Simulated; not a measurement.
# What is wrong with this input? (NbAs2)

Someone meant to compute NbAs2 with PBEsol, plane waves and PAW and wrote this input.

```yaml
crystal:
  lattice:
    - [4.684, -1.698, 0.0]
    - [4.684, 1.698, 0.0]
    - [-3.83093, 0.0, 6.79326]
  atoms:
    - { symbol: Nb, position: [0.1574, 0.1574, 0.1965] }
    - { symbol: Nb, position: [0.8426, 0.8426, 0.8035] }
    - { symbol: As, position: [0.4059, 0.4059, 0.1084] }
    - { symbol: As, position: [0.5941, 0.5941, 0.8916] }
    - { symbol: As, position: [0.86, 0.86, 0.472] }
    - { symbol: As, position: [0.14, 0.14, 0.528] }
basis:
  ecutwfc: 420
kpoints:
  mp_grid: { grid: [12, 12, 6] }
hamiltonian:
  xc: pbesol
scf:
  occupations: { method: gaussian, width: 0.1 }
  max_iter: 2
  convergence: { accept_max_iter: true }
  initial_density: { chi_scale: 0, normalization: atom }
output:
  forces: true
  stress: true
  eigenvalues: true
```

Command:

```bash
dft run input.yaml --threads 1 --pin off --max-ram 2560MiB --backend cpu --events-out ev --progress --plain --runs-dir out
```

The program printed (HF is the Harris–Foulkes energy, dr2 the density residual in eV):

```text
Warning: output.stress: scf.convergence.accept_max_iter lets an SCF close with its threshold on dr2 unmet. What such a close leaves in the stress no threshold then bounds, and a free energy that looks settled does not show it. To mend it, remove scf.convergence.accept_max_iter
Pseudopotential: Nb, paw, valence charge 13, recommended cutoff 420 eV (normal)
Pseudopotential: As, paw, valence charge 15, recommended cutoff 420 eV (normal)
Crystal: 6 atoms, lattice volume = 108.059 Å³
Basis set: ecut = 420 eV, 2131 PW (Γ), exchange–correlation on 72×72×108 points (8 copies of the dense FFT grid, shifted against one another)
Bands: 52, of which v1, the nominal top of the filled ones, is band 43 counted from 1 (42 counted from 0)
Symmetry: 4 space group operations
Space group: C2/m (ITA 12), of the structure as read, at distance tolerance 4.8e-5 Å
k-points: 242 of 864
PAW frozen core: Nb, regenerated for the run's functional, and the local potential with it (the file was generated under x = pbe(κ = 0.804, μ = 0.2195), c = pbe(β = 0.0667))
PAW frozen core: As, regenerated for the run's functional, and the local potential with it (the file was generated under x = pbe(κ = 0.804, μ = 0.2195), c = pbe(β = 0.0667))
Initial density: superposition of atomic densities
SCF iter   1: HF=-28248.426283 eV  Δρ=6.70e-2  dr2=7.62e0
SCF iter   2: F=-28246.146263 eV  HF=-28246.819112 eV  Δρ=2.95e-2  dr2=1.04e0
stopped at the declared iteration budget: scf.max_iter = 2 spent with dr2 = 1.0e0 eV against the standard gate 1.0e-7 eV (scf.convergence.accept_max_iter; the run is reported unconverged — every observable carries the unconverged density's error)
SCF 1 stopped at its iteration budget after 2 iterations (unconverged): F = -28246.146263 eV  dr2 = 1.04e0
SCF stopped at the declared iteration budget after 2 iterations (unconverged)
Free energy (F): -28246.146263 eV
E sigma→0 (E₀):  -28246.144893 eV
Entropy (-TS):   -0.002739 eV (-0.457 meV/atom)
Fermi energy:    14.638189 eV
--- Forces (eV/Å), atoms counted from 1 ---
  atom   1  Nb    -0.07472637     0.00000000    -0.30157943
  atom   2  Nb     0.07472637     0.00000000     0.30157943
  atom   3  As     0.09684906     0.00000000    -0.07020790
  atom   4  As    -0.09684906     0.00000000     0.07020790
  atom   5  As    -0.11894799     0.00000000     0.05616302
  atom   6  As     0.11894799     0.00000000    -0.05616302
--- Stress (GPa, compression-positive) ---
        0.625387      -0.000000      -0.199251
       -0.000000      -1.005156      -0.000000
       -0.199167      -0.000000      -0.466558
  P = ⅓ Tr σ = -0.2821 GPa (-2.821 kbar)
```

Task: Name the fault and the cure.

Result: The fault is an unconverged density accepted at the iteration limit. The numbers come from a density that isn't self-consistent. The cure is a higher limit and no acceptance.

The change to the input (which also takes the starting density of the reference run):

```diff
 scf:
-  max_iter: 2
-  convergence: { accept_max_iter: true }
-  initial_density: { chi_scale: 0, normalization: atom }
```

With the mended input the run converges and gives a pressure of -2.37 GPa, a largest force of 0.201 eV/Å.

Time of the mended run: 39 s on 1 thread of Intel(R) Xeon(R) 6975P-C (Granite Rapids), on a shared host, peak memory 1.1 GiB.